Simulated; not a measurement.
## Eu vacancy in EuMg2Bi2

Level of theory: PBE, collinear spin, scalar-relativistic; plane waves to 420 eV (PAW set soft_2), k-mesh 3×3×3.

The relaxed host crystal (no gap at this level of theory):

```xyz
5
Lattice="4.8363 0.0000 0.0000 -2.4182 4.1884 0.0000 0.0000 0.0000 7.8488" Properties=species:S:1:pos:R:3 pbc="T T T"
Eu    0.0000    0.0000    0.0000
Mg    2.4182    1.3961    4.9350
Mg    0.0000    2.7922    2.9138
Bi    2.4182    1.3961    1.9345
Bi    0.0000    2.7922    5.9143
```

Supercell of 20 atoms, rows of the matrix [[0,0,-1],[0,-2,0],[-2,0,0]] times the cell vectors; Eu vacancy at (0.000, 0.000, 0.000) in fractions of the cell above. Atoms are relaxed at the host's cell, from a start shaken by 0.05 Å near the defect. The cell loses 1 of its 4 Eu, so this is a heavily defective crystal.

Distances from the empty Eu site (Å), by shell of the perfect crystal:

```
shell  perfect crystal  relaxed, charge 0
 6 Bi             3.40               3.36
```

| charge | moment of the cell (μB) | gap of the cell on the mesh (eV) |
| --- | --- | --- |
| 0 | 20.08 | 0.00 |

At charge 0 the unpaired electrons sit on atoms with moments (μB): 3 Eu of 6.77.

Formation energy of the neutral defect: 2.84 eV, taking atoms from and to the elements' standard states (no corrections for gases), so it belongs to those chemical potentials alone.

Caveats: 4f shell without a U, which puts 4f levels too near the Fermi level; open f or d shells may hold a state above the lowest; small supercell, so energies and levels can be off by tenths of an eV; one random start near the defect, so other minima are possible.

Wall time of the runs, where recorded: PBE cell relaxation (5 atoms), 25 s; PBE single point (20 atoms), 34 s; PBE relaxation (19 atoms), 5.8 min. They ran on 8 threads of Arm Neoverse V2. Launch command: `dft run input.yaml --threads 8 --pin off --max-ram 14336MiB --backend cpu --events-out ev --progress --plain --runs-dir out`. This isn't a like-for-like benchmark. The machines were shared with other jobs. The program was a development build.
